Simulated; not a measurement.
This session for a phonon calculation by linear response of BN, space group P1 with the program through its Python package holds a mistake.

Run as a notebook:

In [1]:
```python
from pathlib import Path

import dft as az
import numpy as np
from pymatgen.core import Lattice, Structure
from pymatgen.io.ase import AseAtomsAdaptor

FUNCTIONAL = 'LDA'
CUTOFF_EV = 450
MESH = (8, 8, 6)
```

In [2]:
```python
pmg_structure = Structure(
    Lattice([[2.508041, 0.0, 0.0], [-1.246711, 2.176231, 0.0], [-0.630665, -1.088116, 3.02254]]),
    ['B', 'N'],
    [
        [0.979643, 0.983499, 0.001806],
        [0.668506, 0.332385, 0.984999],
    ],
)
crystal = az.Crystal.from_ase(AseAtomsAdaptor.get_atoms(pmg_structure))
```

In [3]:
```python
crystal.resolved().sites[-1]
```
Out [3]:
```text
Site(symbol='N', position=(0.668506, 0.332385, 0.984999), moment=None, axis=None, held=None, saved=None)
```

In [4]:
```python
calculation = (
    crystal.calculation()
    .functional(FUNCTIONAL)
    .basis(CUTOFF_EV)
    .kpoints(*MESH)
    .phonons('dfpt', points=[(0, 0, 0), (0.5, 0.5, 0.5)])
)
result = calculation.run(threads=1, runs_dir='runs')
ph = result.phonons
```
```text
Traceback (most recent call last):
  File "<cell 4>", line 8, in <module>
    result = calculation.run(threads=1, runs_dir='runs')
  ...
dft.RefusalError: YAML parse error: `scf.occupations.method` is required: fixed only where the cell keeps a band gap throughout the run, explicit beside scf.occupations.values (under evaluate: without them), else a smearing such as fermi_dirac (scf.occupations.width is optional; its entry in the input reference gives the default)
```

Find the fault and give the corrected session.

The fault: the occupations aren't stated. The change:

```diff
--- before
+++ after
@@
 CUTOFF_EV = 450
+OCCUPATIONS = 'fermi_dirac'
 MESH = (8, 8, 6)
@@
     .basis(CUTOFF_EV)
+    .occupations(OCCUPATIONS)
     .kpoints(*MESH)
```

Notebook, run cell by cell (the value of a cell's last expression is shown):

In [1]:
```python
from pathlib import Path

import dft as az
import numpy as np
from pymatgen.core import Lattice, Structure
from pymatgen.io.ase import AseAtomsAdaptor

FUNCTIONAL = 'LDA'
CUTOFF_EV = 450
OCCUPATIONS = 'fermi_dirac'
MESH = (8, 8, 6)
```

In [2]:
```python
pmg_structure = Structure(
    Lattice([[2.508041, 0.0, 0.0], [-1.246711, 2.176231, 0.0], [-0.630665, -1.088116, 3.02254]]),
    ['B', 'N'],
    [
        [0.979643, 0.983499, 0.001806],
        [0.668506, 0.332385, 0.984999],
    ],
)
crystal = az.Crystal.from_ase(AseAtomsAdaptor.get_atoms(pmg_structure))
```

In [3]:
```python
crystal.resolved().sites[-1]
```
Out [3]:
```text
Site(symbol='N', position=(0.668506, 0.332385, 0.984999), moment=None, axis=None, held=None, saved=None)
```

In [4]:
```python
calculation = (
    crystal.calculation()
    .functional(FUNCTIONAL)
    .basis(CUTOFF_EV)
    .occupations(OCCUPATIONS)
    .kpoints(*MESH)
    .phonons('dfpt', points=[(0, 0, 0), (0.5, 0.5, 0.5)])
)
result = calculation.run(threads=1, runs_dir='runs')
ph = result.phonons
```

In [5]:
```python
for q in ph.qpoints:
    print('q =', np.round(q.q_frac, 3), '1/cm:', ' '.join(f'{w:.1f}' for w in q.omega_inv_cm))
```
```text
q = [0. 0. 0.] 1/cm: -0.0 -0.0 -0.0 735.1 1182.8 1474.2
q = [0.5 0.5 0.5] 1/cm: 372.5 544.5 640.0 1022.6 1234.9 1366.9
```

Caveats:
- The cell isn't relaxed first, so the values belong to this volume.
- No non-analytic term is added, so at the zone centre the longitudinal optical modes of a polar crystal aren't split off.
- This cell is a computed structure, which may not be the phase found in nature.
- The structure is taken as given; imaginary modes can come from an unrelaxed or unstable start.
- Hardware and time: 22 s on 1 thread of Arm Neoverse V2, with other jobs on the host, peak memory 0.54 GiB.
